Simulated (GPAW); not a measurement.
A run of GPAW 26.7.0:

run.py

```python
import json
import numpy as np
from ase import Atoms
from ase.constraints import FixSymmetry
from ase.filters import FrechetCellFilter
from ase.io import read, write
from ase.optimize import BFGS
from phonopy import Phonopy
from phonopy.structure.atoms import PhonopyAtoms
from gpaw import GPAW, PW

atoms = read('POSCAR')

calc = GPAW(mode=PW(800),
            xc='PBE',
            kpts={'size': (6, 5, 3), 'gamma': True},
            occupations={'name': 'fermi-dirac', 'width': 0.05},
            nbands=43,
            convergence={'density': 1e-06, 'eigenstates': 1e-09},
            maxiter=150,
            txt='gpaw.txt')
atoms.calc = calc
atoms.set_constraint(FixSymmetry(atoms))
BFGS(FrechetCellFilter(atoms), trajectory='relax.traj', logfile='-').run(fmax=0.005, steps=40)
atoms.set_constraint()
energy = atoms.get_potential_energy()
forces = atoms.get_forces()
stress = atoms.get_stress()
calc.write('gs.gpw')
write('result.traj', atoms)
print('Cell:', atoms.cell.cellpar().round(4))
print(atoms.get_scaled_positions().round(5))

def force_constants(scale):
    unit = PhonopyAtoms(symbols=atoms.get_chemical_symbols(), cell=atoms.cell[:] * scale**(1 / 3),
                        scaled_positions=atoms.get_scaled_positions())
    ph = Phonopy(unit, supercell_matrix=np.diag([1, 1, 1]), primitive_matrix=np.eye(3), symprec=1e-4)
    ph.generate_displacements(distance=0.02)
    forces = []
    for i, sc in enumerate(ph.supercells_with_displacements):
        a = Atoms(sc.symbols, cell=sc.cell, scaled_positions=sc.scaled_positions, pbc=True)
        c = GPAW(mode=PW(680),
                 xc='PBE',
                 kpts={'size': (6, 5, 3), 'gamma': True},
                 occupations={'name': 'fermi-dirac', 'width': 0.05},
                 nbands=43,
                 convergence={'density': 1e-06, 'eigenstates': 1e-09},
                 maxiter=150,
                 txt=f'disp-{scale:.3f}-{i:02d}.txt')
        a.calc = c
        f = a.get_forces()
        forces.append(f - f.mean(axis=0))
        print(f'displacement {i}: drift', f.mean(axis=0).round(5), flush=True)
    ph.forces = forces
    ph.produce_force_constants()
    ph.symmetrize_force_constants()
    return ph

qpoints = [[0.0, 0.0, 0.0]]
results = {}
for scale in [1.0]:
    ph = force_constants(scale)
    ph.run_qpoints(qpoints)
    nu = ph.qpoints.frequencies * 33.35641  # THz to cm^-1
    results[f'{scale:.3f}'] = nu.tolist()
    for qp, f in zip(qpoints, nu):
        print(scale, np.round(qp, 4), f.round(2))
json.dump(results, open('phonons.json', 'w'))
```

The input POSCAR:

```
TiNCl
1.0
    3.2580000000      0.0000000000      0.0000000000
    0.0000000000      3.9370000000      0.0000000000
    0.0000000000      0.0000000000      7.8030000000
Ti Cl N
2 2 2
Direct
    0.5000000000      0.0000000000      0.9000000000
    0.0000000000      0.5000000000      0.1000000000
    0.0000000000      0.0000000000      0.6700000000
    0.5000000000      0.5000000000      0.3300000000
    0.0000000000      0.0000000000      0.0500000000
    0.5000000000      0.5000000000      0.9500000000
```

Potentials or basis: GPAW PAW data sets (gpaw-data 1.2.1), pw.

Command:

```sh
$ OMP_NUM_THREADS=1 python run.py
```

Hardware: 1 thread of AMD EPYC 7R13 Processor (Zen 3), with other jobs on the host.

Question: Estimate the wall time of this run.

Answer: Wall time 50 min on 1 thread of AMD EPYC 7R13 Processor (Zen 3), on a shared host, peak memory 1.1 GiB. Counts: scf iterations 424, plane waves 5179, bands 43, k points 24.
